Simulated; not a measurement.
# TaNO: a short molecular-dynamics run

A trajectory of TaNO, a database structure with 12 atoms that was not relaxed first: 30 steps of 1 fs under a Langevin thermostat at 300 K.

Program: an electronic-structure code. Level of theory: DFT PBE, plane waves, PAW, scalar-relativistic, no spin polarisation. These are calculated values, not measurements.

## 1. The structure to begin with

The cell holds 12 atoms (N4O4Ta4): a = 4.968 Å, b = 5.027 Å, c = 5.177 Å, α = 90.00°, β = 99.80°, γ = 90.00°.

Structure file:

```xyz
12
Lattice="4.9676 0.0000 0.0000 0.0000 5.0274 0.0000 -0.8811 0.0000 5.1012" Properties=species:S:1:pos:R:3 pbc="T T T"
O     0.0081    1.6490    1.7650
O     4.5190    4.1627    0.7856
O     4.0784    3.3784    3.3362
O    -0.4325    0.8647    4.3156
Ta    1.2710    0.2313    1.0967
Ta    3.2560    2.7449    1.4538
Ta    2.8155    4.7961    4.0044
Ta    0.8305    2.2824    3.6473
N     1.7719    3.7404    2.4537
N     2.7552    1.2267    0.0969
N     2.3146    1.2870    2.6475
N     1.3313    3.8007    5.0042
```

## 2. The run

input.yaml reads:

```yaml
crystal:
  lattice:
    - [4.967637, 0.0, 0.0]
    - [0.0, 5.027368, 0.0]
    - [-0.881123, 0.0, 5.101156]
  atoms:
    - { symbol: O, position: [0.063, 0.328, 0.346] }
    - { symbol: O, position: [0.937, 0.828, 0.154] }
    - { symbol: O, position: [0.937, 0.672, 0.654] }
    - { symbol: O, position: [0.063, 0.172, 0.846] }
    - { symbol: Ta, position: [0.294, 0.046, 0.215] }
    - { symbol: Ta, position: [0.706, 0.546, 0.285] }
    - { symbol: Ta, position: [0.706, 0.954, 0.785] }
    - { symbol: Ta, position: [0.294, 0.454, 0.715] }
    - { symbol: "N", position: [0.442, 0.744, 0.481] }
    - { symbol: "N", position: [0.558, 0.244, 0.019] }
    - { symbol: "N", position: [0.558, 0.256, 0.519] }
    - { symbol: "N", position: [0.442, 0.756, 0.981] }
kpoints:
  mp_grid: { grid: [3, 3, 3] }
magnetization:
  spin_polarized: false
scf:
  occupations: { method: gaussian, width: 0.1 }
hamiltonian:
  pseudopotentials: { kind: paw }
  xc: pbe
basis:
  ecutwfc: 420
md:
  timestep: 1.0
  n_steps: 30
  ensemble: nvt_langevin
  temperature: 300.0
  initial_velocities: maxwell_boltzmann
  seed: 774273
```

On the command line:

```sh
> dft run input.yaml --threads 2 --pin off --max-ram 2560MiB --backend cpu --events-out ev --progress --plain --runs-dir out
```

The log of the run:

```text
Warning: md: disabling space-group detection — thermal motion breaks the input geometry's symmetry, so no spatial operation reduces the k-mesh or symmetrises the density; time reversal is kept, so that k and −k are solved as one point where they differ and the mesh holds both, and exact exchange and, on two spinor components, a DFT+U term hold to it where the run has them: on two components no moment then forms, and a state that bears one, which a typed moment (crystal.atoms[].spin; refused beside efield: under a hybrid functional) reaches, can lie lower, under hf by electronvolts; crystal.symmetry.detect: false (a key that needs symmetry detection or time reversal refuses this as the deck is read) with time_reversal: false beside it drops time reversal too
Warning: RAYON_NUM_THREADS=2 ignored (pool sized by the plan → 2); use --threads N
Engine: dft, aarch64-unknown-linux-gnu
Pseudopotentials: kind: paw
Pseudopotential: O, paw, valence charge 6, recommended cutoff 420 eV (normal), O.paw
Pseudopotential: Ta, paw, valence charge 13, recommended cutoff 420 eV (normal), Ta.paw
Pseudopotential: N, paw, valence charge 5, recommended cutoff 420 eV (normal), N.paw
Functional definition: PBE
  parameter kappa = 0.804
  parameter beta = 0.06672455060314922
  exchange = pbe_x(kappa = kappa, mu = beta*pi^2/3)
  correlation = pbe_c(beta = beta)
Crystal: 12 atoms, lattice volume = 127.397 Å³
Basis set: ecut = 420 eV, 2487 PW (Γ), exchange–correlation on 72×72×72 points (8 copies of the dense FFT grid, shifted against one another)
Bands: 60, of which v1, the nominal top of the filled ones, is band 48 counted from 1 (47 counted from 0)
Symmetry: 1 space group operations
k-points: 14 of 27 (time reversal used)
Non-local potential: O, projectors of the file, l = 0: 2, l = 1: 2, l = 2: 1
Non-local potential: Ta, projectors of the file, l = 0: 3, l = 1: 2, l = 2: 2, l = 3: 1
Non-local potential: N, projectors of the file, l = 0: 2, l = 1: 2, l = 2: 1
PAW form: soft (Blöchl's): semilocal exchange-correlation on the pseudo side does not see the compensation charge
PAW one-centre angular grid: O, 110 points (default); XC on 64 Gauss nodes
PAW one-centre angular grid: Ta, 590 points (default); XC on 64 Gauss nodes
PAW one-centre angular grid: N, 110 points (default); XC on 64 Gauss nodes
Initial density: superposition of atomic densities (neutral atoms: chi_scale 0, normalization atom), corrected by the library's trained network
Initial wavefunctions: pseudopotential atomic-orbital guess
Functional: x = pbe(κ = 0.804, μ = 0.2195149727645171), c = pbe(β = 0.06672455060314922)
SCF iter   1: F=—  HF=-43547.543176 eV  |F-HF|=—  |Δ(HF+E_count)|=         —  Δρ=4.35e-3  dr2=6.96e-3  ethr=1.77e-3  ⟨swp⟩=6.4  Hψ=3304  notcnv=0
preconditioner: auto → Resta (q_TF=auto, 2.603 Å⁻¹)  ε∞=7.0  [insulator: Δε(μ)=2.122 eV  Ē_g=10.746 eV  σ=0.100 eV  W_gap=1.00  n_scr=34 (ndim 8)  ℏωp=26.3 eV  f_vac=0.013  D(μ)=0.00/eV (n_scr^D=0)  ε∞_Penn≈7.0]
SCF iter   2: F=—  HF=-43547.549392 eV  |F-HF|=—  |Δ(HF+E_count)|=   6.22e-3  Δρ=2.38e-3  dr2=1.79e-3  ethr=7.25e-6  ⟨swp⟩=2.0  Hψ=1629  notcnv=0
SCF iter   3: F=—  HF=-43547.552672 eV  |F-HF|=—  |Δ(HF+E_count)|=   3.28e-3  Δρ=9.89e-4  dr2=6.19e-4  ethr=1.87e-6  ⟨swp⟩=2.0  Hψ=1208  notcnv=0
SCF iter   4: F=—  HF=-43547.553066 eV  |F-HF|=—  |Δ(HF+E_count)|=   3.94e-4  Δρ=1.50e-4  dr2=2.06e-5  ethr=6.45e-7  ⟨swp⟩=2.0  Hψ=1202  notcnv=0
SCF iter   5: F=—  HF=-43547.553171 eV  |F-HF|=—  |Δ(HF+E_count)|=   1.05e-4  Δρ=5.04e-5  dr2=2.77e-6  ethr=2.14e-8  ⟨swp⟩=2.0  Hψ=1212  notcnv=0
SCF iter   6: F=—  HF=-43547.553174 eV  |F-HF|=—  |Δ(HF+E_count)|=   2.78e-6  Δρ=1.17e-5  dr2=1.67e-7  ethr=2.89e-9  ⟨swp⟩=2.0  Hψ=1207  notcnv=0
SCF iter   7: F=—  HF=-43547.553174 eV  |F-HF|=—  |Δ(HF+E_count)|=   6.00e-8  Δρ=8.70e-6  dr2=9.81e-8  ethr=1.74e-10  ⟨swp⟩=2.0  Hψ=1209  notcnv=0
SCF iter   8: F=-43547.553174 eV  HF=-43547.553174 eV  |F-HF|=1.06e-9  |Δ(HF+E_count)|=   1.06e-8  Δρ=1.18e-6  dr2=2.14e-9  ethr=1.25e-11  ⟨swp⟩=3.0  Hψ=3172  notcnv=0
SCF 1 converged in 8 iterations: F = -43547.553174 eV  dr2 = 2.14e-9
md step     0: t =     0.00 fs  T =   275.0 K  F+E_penalty+E_count = -43547.55317411 eV  E_kin = 0.426558 eV  (8 SCF iters)
[... 12 lines left out ...]
md step     1: t =     1.00 fs  T =   259.6 K  F+E_penalty+E_count = -43547.53908839 eV  E_kin = 0.402653 eV  (7 SCF iters)
[... 10 lines left out ...]
md step     2: t =     2.00 fs  T =   271.1 K  F+E_penalty+E_count = -43547.52815640 eV  E_kin = 0.420474 eV  (7 SCF iters)
[... 1 line left out ...]
md step     3: t =     3.00 fs  T =   283.3 K  F+E_penalty+E_count = -43547.51865932 eV  E_kin = 0.439377 eV  (7 SCF iters)
md step     4: t =     4.00 fs  T =   270.1 K  F+E_penalty+E_count = -43547.51049612 eV  E_kin = 0.418990 eV  (7 SCF iters)
md step     5: t =     5.00 fs  T =   254.6 K  F+E_penalty+E_count = -43547.50704528 eV  E_kin = 0.394845 eV  (5 SCF iters)
md step     6: t =     6.00 fs  T =   268.1 K  F+E_penalty+E_count = -43547.50761994 eV  E_kin = 0.415843 eV  (5 SCF iters)
md step     7: t =     7.00 fs  T =   288.5 K  F+E_penalty+E_count = -43547.50723160 eV  E_kin = 0.447563 eV  (5 SCF iters)
md step     8: t =     8.00 fs  T =   314.2 K  F+E_penalty+E_count = -43547.50572874 eV  E_kin = 0.487302 eV  (5 SCF iters)
md step     9: t =     9.00 fs  T =   310.2 K  F+E_penalty+E_count = -43547.50234385 eV  E_kin = 0.481105 eV  (5 SCF iters)
md step    10: t =    10.00 fs  T =   295.8 K  F+E_penalty+E_count = -43547.49385882 eV  E_kin = 0.458861 eV  (7 SCF iters)
md step    11: t =    11.00 fs  T =   307.5 K  F+E_penalty+E_count = -43547.48044990 eV  E_kin = 0.476971 eV  (5 SCF iters)
md step    12: t =    12.00 fs  T =   311.5 K  F+E_penalty+E_count = -43547.46293740 eV  E_kin = 0.483238 eV  (5 SCF iters)
md step    13: t =    13.00 fs  T =   318.3 K  F+E_penalty+E_count = -43547.44004501 eV  E_kin = 0.493703 eV  (5 SCF iters)
md step    14: t =    14.00 fs  T =   292.3 K  F+E_penalty+E_count = -43547.41274380 eV  E_kin = 0.453450 eV  (5 SCF iters)
md step    15: t =    15.00 fs  T =   284.0 K  F+E_penalty+E_count = -43547.38435193 eV  E_kin = 0.440575 eV  (5 SCF iters)
md step    16: t =    16.00 fs  T =   271.8 K  F+E_penalty+E_count = -43547.35633563 eV  E_kin = 0.421638 eV  (5 SCF iters)
md step    17: t =    17.00 fs  T =   248.6 K  F+E_penalty+E_count = -43547.32831700 eV  E_kin = 0.385545 eV  (5 SCF iters)
md step    18: t =    18.00 fs  T =   232.2 K  F+E_penalty+E_count = -43547.30128045 eV  E_kin = 0.360154 eV  (5 SCF iters)
md step    19: t =    19.00 fs  T =   235.8 K  F+E_penalty+E_count = -43547.27918310 eV  E_kin = 0.365760 eV  (5 SCF iters)
md step    20: t =    20.00 fs  T =   217.8 K  F+E_penalty+E_count = -43547.26506829 eV  E_kin = 0.337798 eV  (7 SCF iters)
md step    21: t =    21.00 fs  T =   210.0 K  F+E_penalty+E_count = -43547.25652033 eV  E_kin = 0.325801 eV  (5 SCF iters)
md step    22: t =    22.00 fs  T =   200.8 K  F+E_penalty+E_count = -43547.25188163 eV  E_kin = 0.311525 eV  (5 SCF iters)
md step    23: t =    23.00 fs  T =   222.9 K  F+E_penalty+E_count = -43547.25336189 eV  E_kin = 0.345773 eV  (5 SCF iters)
md step    24: t =    24.00 fs  T =   222.0 K  F+E_penalty+E_count = -43547.26049985 eV  E_kin = 0.344322 eV  (5 SCF iters)
md step    25: t =    25.00 fs  T =   230.7 K  F+E_penalty+E_count = -43547.27294117 eV  E_kin = 0.357919 eV  (5 SCF iters)
md step    26: t =    26.00 fs  T =   231.9 K  F+E_penalty+E_count = -43547.29094132 eV  E_kin = 0.359660 eV  (5 SCF iters)
md step    27: t =    27.00 fs  T =   253.5 K  F+E_penalty+E_count = -43547.31344690 eV  E_kin = 0.393207 eV  (5 SCF iters)
md step    28: t =    28.00 fs  T =   301.4 K  F+E_penalty+E_count = -43547.33765179 eV  E_kin = 0.467449 eV  (5 SCF iters)
md step    29: t =    29.00 fs  T =   316.6 K  F+E_penalty+E_count = -43547.36168754 eV  E_kin = 0.491151 eV  (5 SCF iters)
[... 11 lines left out ...]
md step    30: t =    30.00 fs  T =   330.4 K  F+E_penalty+E_count = -43547.38228438 eV  E_kin = 0.512548 eV  (8 SCF iters)
SCF converged after 8 iterations
Free energy (F): -43547.382284 eV
Harris-Foulkes:  -43547.382284 eV  (|F-HF|=3.64e-11)
Internal energy: -43547.382284 eV  (E = F + TS)
E sigma→0 (E₀):  -43547.382284 eV
Fermi energy:    14.700435 eV
--- Per-component energies (eV) ---
  E_band       = -468.477974
  E_kinetic    = 2692.422393
  E_local      = -4508.843858  (includes V_loc(G=0)·N_el)
  E_nonlocal   = 431.951306
  E_hartree    = 1545.280651
  E_xc         = -1411.866664
  E_vxc        = -1501.792267  (∫ρ·V_xc dr)
  E_paw        = -34729.138091  (= ΣΔE_a)
  E_vpaw       = -672.787042  (= ΣTr[D̂ρ^β])
  E_aug_tail   = 0.010950  (compensation charges beyond the density's cutoff)
  E_ewald      = -7567.198971
  E_smearing   = -0.000000  (= −TS)
  E_closure    = 0.000000  (closes the sum)
  Σ components = -43547.382284   (vs F -43547.382284, Δ=0.00e0)
--- Forces (eV/Å), atoms counted from 1 ---
  atom   1  O     -0.99319181    -0.53239273    -0.34557473
  atom   2  O      0.49077477    -0.03023336     0.59302613
  atom   3  O     -0.05682636    -0.42877262    -0.12740139
  atom   4  O      0.26522789    -0.58251481     0.39267294
  atom   5  Ta     0.87158686     0.81886890    -0.38015939
  atom   6  Ta     0.01632988    -0.23307245     1.00724562
  atom   7  Ta    -0.64624110    -0.37649907    -0.67137588
  atom   8  Ta     0.68777575     1.31827892    -0.41935935
  atom   9  N      0.19345575    -0.24577284     0.22856806
  atom  10  N     -0.55925897    -1.69508791     0.19877393
  atom  11  N      0.32283426     0.37466566    -0.23408684
  atom  12  N     -0.59246718     1.61253917    -0.24232469
  max |Σ_I F_I| component: 6.86e-6 eV/Å
--- MD trajectory: 30 steps, t = 0.0 → 30.0 fs ---
  final state: T = 330.4 K   F+E_penalty+E_count = -43547.38228438 eV   E_kin = 0.512548 eV
```

Run time: 2.2 min. Hardware: 2 threads of Arm Neoverse V1, shared host; peak memory 0.45 GiB.

## 3. Frames and traces

The trajectory, every 3 steps (energies from step 0); msd is the mean square displacement from the start, the centre of mass held:

```
time (fs)  T (K)  potential energy change (meV/atom)  msd N (Å²)  msd O (Å²)  msd Ta (Å²)
      0.0    275                                 0.0       0.000       0.000        0.000
      3.0    283                                 2.9       0.001       0.000        0.000
      6.0    268                                 3.8       0.002       0.001        0.000
      9.0    310                                 4.2       0.005       0.003        0.000
     12.0    312                                 7.5       0.008       0.005        0.000
     15.0    284                                14.1       0.013       0.007        0.001
     18.0    232                                21.0       0.016       0.009        0.001
     21.0    210                                24.7       0.017       0.010        0.001
     24.0    222                                24.4       0.017       0.012        0.001
     27.0    253                                20.0       0.014       0.014        0.001
     30.0    330                                14.2       0.011       0.015        0.001
```

time (fs), T (K) and a bar:
```
      0.0        275 #################
      1.0        260 ##############
      3.0        283 ###################
      4.0        270 ################
      5.0        255 ############
      7.0        289 ####################
      8.0        314 ##########################
      9.0        310 #########################
     10.0        296 ######################
     12.0        312 ##########################
     13.0        318 ###########################
     14.0        292 #####################
     16.0        272 ################
     17.0        249 ###########
     18.0        232 #######
     20.0        218 ####
     21.0        210 ##
     22.0        201 
     23.0        223 #####
     25.0        231 #######
     26.0        232 #######
     27.0        253 ############
     29.0        317 ###########################
     30.0        330 ##############################
```

## 4. Positions and forces

Positions (Å) and forces (eV/Å):

```xyz
12
Lattice="4.968 0.000 0.000 0.000 5.027 0.000 -0.881 0.000 5.101" Properties=species:S:1:pos:R:3:forces:R:3 pbc="T T T" time_fs=4.0 T=270 dE=0.0427
O     0.014    1.673    1.746    0.065   -0.255    0.223
O     4.522    4.169    0.782    0.061   -0.066    0.029
O     4.095    3.395    3.333   -0.171    0.024   -0.075
O    -0.447    0.884    4.321    0.229    0.077   -0.025
Ta    1.270    0.225    1.101    0.061    0.094    0.359
Ta    3.257    2.747    1.451    0.019   -0.158   -0.553
Ta    2.815    4.800    4.007    0.255    0.086   -0.902
Ta    0.828    2.275    3.653    0.027    0.381    0.343
N     1.746    3.746    2.426    0.253    1.354    0.115
N     2.793    1.223    0.094   -0.481    1.857    0.508
N     2.325    1.286    2.659   -0.056   -1.422   -0.124
N     1.336    3.820    4.980   -0.262   -1.972    0.102
12
Lattice="4.968 0.000 0.000 0.000 5.027 0.000 -0.881 0.000 5.101" Properties=species:S:1:pos:R:3:forces:R:3 pbc="T T T" time_fs=8.0 T=314 dE=0.0474
O     0.025    1.700    1.727    0.242   -0.485    0.416
O     4.529    4.180    0.789   -0.181   -0.118   -0.028
O     4.115    3.408    3.332   -0.567    0.063   -0.077
O    -0.461    0.898    4.326    0.642    0.135   -0.087
Ta    1.270    0.219    1.104    0.193    0.410    0.101
Ta    3.259    2.748    1.450    0.010   -0.065   -0.412
Ta    2.817    4.804    4.012    0.360   -0.083   -1.026
Ta    0.828    2.269    3.659    0.094    0.458    0.023
N     1.719    3.765    2.403    0.702    0.714    0.516
N     2.829    1.242    0.096   -0.988    1.425    0.535
N     2.339    1.269    2.669   -0.280   -0.847   -0.392
N     1.337    3.813    4.960   -0.227   -1.608    0.431
12
Lattice="4.968 0.000 0.000 0.000 5.027 0.000 -0.881 0.000 5.101" Properties=species:S:1:pos:R:3:forces:R:3 pbc="T T T" time_fs=11.0 T=308 dE=0.0727
O     0.033    1.719    1.716    0.354   -0.636    0.500
O     4.536    4.190    0.795   -0.429   -0.171   -0.108
O     4.130    3.419    3.331   -0.868    0.115   -0.045
O    -0.471    0.908    4.324    0.922    0.145   -0.086
Ta    1.269    0.214    1.108    0.261    0.692   -0.155
Ta    3.261    2.749    1.449    0.020    0.046   -0.208
Ta    2.820    4.808    4.014    0.320   -0.233   -0.954
Ta    0.828    2.265    3.663    0.111    0.476   -0.239
N     1.701    3.783    2.388    1.032    0.125    0.886
N     2.851    1.267    0.104   -1.236    0.744    0.306
N     2.347    1.253    2.673   -0.415   -0.349   -0.501
N     1.337    3.791    4.951   -0.073   -0.954    0.604
12
Lattice="4.968 0.000 0.000 0.000 5.027 0.000 -0.881 0.000 5.101" Properties=species:S:1:pos:R:3:forces:R:3 pbc="T T T" time_fs=15.0 T=284 dE=0.1688
O     0.050    1.739    1.708    0.315   -0.735    0.516
O     4.540    4.204    0.801   -0.619   -0.191   -0.160
O     4.145    3.432    3.333   -1.144    0.177   -0.012
O    -0.481    0.924    4.319    1.137    0.074   -0.030
Ta    1.271    0.209    1.115    0.333    1.041   -0.552
Ta    3.265    2.751    1.447    0.054    0.239    0.148
Ta    2.826    4.811    4.018    0.134   -0.362   -0.791
Ta    0.827    2.259    3.667    0.183    0.462   -0.561
N     1.687    3.807    2.376    1.332   -0.614    1.303
N     2.871    1.310    0.118   -1.389   -0.484   -0.234
N     2.351    1.231    2.671   -0.457    0.242   -0.422
N     1.340    3.755    4.944    0.121    0.150    0.794
12
Lattice="4.968 0.000 0.000 0.000 5.027 0.000 -0.881 0.000 5.101" Properties=species:S:1:pos:R:3:forces:R:3 pbc="T T T" time_fs=19.0 T=236 dE=0.2740
O     0.076    1.754    1.714    0.048   -0.787    0.349
O     4.537    4.212    0.801   -0.515   -0.111   -0.096
O     4.150    3.442    3.335   -1.129    0.199    0.041
O    -0.484    0.937    4.314    1.136   -0.069    0.081
Ta    1.272    0.204    1.121    0.437    1.194   -0.733
Ta    3.268    2.754    1.444    0.141    0.419    0.624
Ta    2.835    4.813    4.021   -0.121   -0.479   -0.664
Ta    0.827    2.254    3.670    0.260    0.489   -0.762
N     1.694    3.817    2.380    1.298   -0.861    1.393
N     2.872    1.356    0.128   -1.342   -1.825   -0.694
N     2.348    1.215    2.671   -0.358    0.517   -0.341
N     1.350    3.716    4.950    0.145    1.312    0.803
12
Lattice="4.968 0.000 0.000 0.000 5.027 0.000 -0.881 0.000 5.101" Properties=species:S:1:pos:R:3:forces:R:3 pbc="T T T" time_fs=22.0 T=201 dE=0.3013
O     0.095    1.759    1.721   -0.229   -0.737    0.180
O     4.530    4.221    0.796   -0.310   -0.096    0.050
O     4.146    3.454    3.338   -0.887    0.080    0.038
O    -0.480    0.944    4.310    1.000   -0.187    0.166
Ta    1.273    0.201    1.124    0.577    1.156   -0.700
Ta    3.272    2.757    1.442    0.180    0.426    0.915
Ta    2.840    4.814    4.023   -0.322   -0.510   -0.648
Ta    0.827    2.250    3.670    0.339    0.605   -0.801
N     1.714    3.818    2.395    1.049   -0.742    1.172
N     2.867    1.376    0.129   -1.247   -2.441   -0.805
N     2.343    1.209    2.668   -0.196    0.544   -0.259
N     1.358    3.694    4.962    0.047    1.901    0.692
12
Lattice="4.968 0.000 0.000 0.000 5.027 0.000 -0.881 0.000 5.101" Properties=species:S:1:pos:R:3:forces:R:3 pbc="T T T" time_fs=26.0 T=232 dE=0.2622
O     0.120    1.764    1.732   -0.651   -0.631   -0.068
O     4.522    4.227    0.781    0.058   -0.081    0.381
O     4.142    3.470    3.342   -0.490   -0.151   -0.069
O    -0.476    0.955    4.305    0.757   -0.340    0.269
Ta    1.276    0.197    1.127    0.750    0.996   -0.578
Ta    3.278    2.761    1.441    0.149    0.186    1.089
Ta    2.845    4.816    4.025   -0.552   -0.517   -0.655
Ta    0.828    2.244    3.670    0.497    0.912   -0.661
N     1.744    3.819    2.424    0.663   -0.511    0.729
N     2.849    1.375    0.122   -0.994   -2.476   -0.518
N     2.334    1.208    2.664    0.061    0.532   -0.205
N     1.372    3.680    4.991   -0.248    2.081    0.286
12
Lattice="4.968 0.000 0.000 0.000 5.027 0.000 -0.881 0.000 5.101" Properties=species:S:1:pos:R:3:forces:R:3 pbc="T T T" time_fs=30.0 T=330 dE=0.1709
O     0.138    1.766    1.747   -0.993   -0.532   -0.346
O     4.514    4.231    0.771    0.491   -0.030    0.593
O     4.143    3.492    3.339   -0.057   -0.429   -0.127
O    -0.464    0.967    4.300    0.265   -0.583    0.393
Ta    1.280    0.196    1.130    0.872    0.819   -0.380
Ta    3.284    2.765    1.442    0.016   -0.233    1.007
Ta    2.849    4.818    4.027   -0.646   -0.376   -0.671
Ta    0.830    2.240    3.669    0.688    1.318   -0.419
N     1.784    3.820    2.457    0.193   -0.246    0.229
N     2.818    1.347    0.104   -0.559   -1.695    0.199
N     2.328    1.216    2.662    0.323    0.375   -0.234
N     1.387    3.686    5.025   -0.592    1.613   -0.242
```

## 5. Outcome

| quantity | value |
| --- | --- |
| length | 30 steps of 1 fs |
| temperature, first and last step | 275 and 330 K |
| temperature, second half | mean 251 K, from 201 to 330 K |
| potential energy, second half | +21 meV/atom from the start |
| mean square displacement, second half | N 0.015, O 0.011, Ta 0.001 Å² |

In words: Against a set 300 K the second half averages 251 K with a spread of 38 K (in equilibrium 12 atoms would scatter by about 71 K, over a far longer run). The farthest move is 0.18 Å, against a mean nearest distance of 2.0 Å at the start: no atom has changed site so far. Averages from a run of 30 fs with 12 atoms are rough.
